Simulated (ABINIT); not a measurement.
The system is InBi.

```
Bi In
1.0
     4.95890    0.00000    0.00000
     0.00000    4.95890    0.00000
     0.00000    0.00000    4.83960
Bi In
2 2
Cartesian
  2.4794 0.0000 2.9434
  0.0000 2.4794 1.8962
  2.4794 2.4794 0.0000
  0.0000 0.0000 0.0000
```

```yaml
Program: ABINIT 10.8.3 (patched build)
Task: relaxation of cell and atoms
Functional: LDA
Potentials_or_basis: PseudoDojo NC SR LDA v0.4.1 standard
Cutoff: 952 eV
k_mesh: 4 × 4 × 4
Occupations: fermi-dirac, width 0.05 eV
Spin: no spin polarisation
```

At the start: pressure -2.1 GPa; volume 29.75 Å³/atom.

Question: Where does the relaxation end?

Answer: Over 15 steps the energy falls by 10.8 meV/atom and the volume is 28.21 Å³/atom (-5.2 %); space group P4/nmm (No. 129, to 0.05 Å).

The path:
| step | energy change (eV) | largest force (eV/Å) | pressure (GPa) | volume (Å³) |
| --- | --- | --- | --- | --- |
| 1 | 0.0000 | 0.0506 | -2.07 | 119.01 |
| 2 | -0.0092 | 0.0335 | -1.79 | 118.26 |
| 3 | -0.0342 | 0.0889 | 0.16 | 113.68 |
| 4 | -0.0346 | 0.0786 | 0.01 | 113.99 |
| 5 | -0.0352 | 0.0691 | -0.12 | 114.20 |
| 6 | -0.0372 | 0.0456 | -0.36 | 114.50 |
| 7 | -0.0398 | 0.0216 | -0.49 | 114.41 |
| 8 | -0.0420 | 0.0097 | -0.36 | 113.76 |
| 9 | -0.0428 | 0.0173 | -0.12 | 113.14 |
| 10 | -0.0429 | 0.0242 | -0.01 | 112.93 |
| 11 | -0.0430 | 0.0242 | 0.01 | 112.90 |
| 12 | -0.0431 | 0.0189 | 0.05 | 112.80 |
| 13 | -0.0432 | 0.0100 | 0.05 | 112.77 |
| 14 | -0.0432 | 0.0018 | 0.02 | 112.80 |
| 15 | -0.0432 | 0.0001 | 0.00 | 112.82 |

Final structure:
```
Bi In
1.0
     4.92665    0.00000    0.00000
     0.00000    4.92665    0.00000
     0.00000    0.00000    4.64835
Bi In
2 2
Cartesian
  2.4633 0.0000 2.7781
  0.0000 2.4633 1.8703
  2.4633 2.4633 0.0000
  0.0000 0.0000 0.0000
```

The LDA cell relaxation behind this (4 atoms in its input) took 13 min of wall time on 4 MPI ranks of Arm Neoverse V2. Launch command: `mpirun --bind-to none -np 4 abinit run.abi > log 2>&1`. The host was shared, so the time is rough.
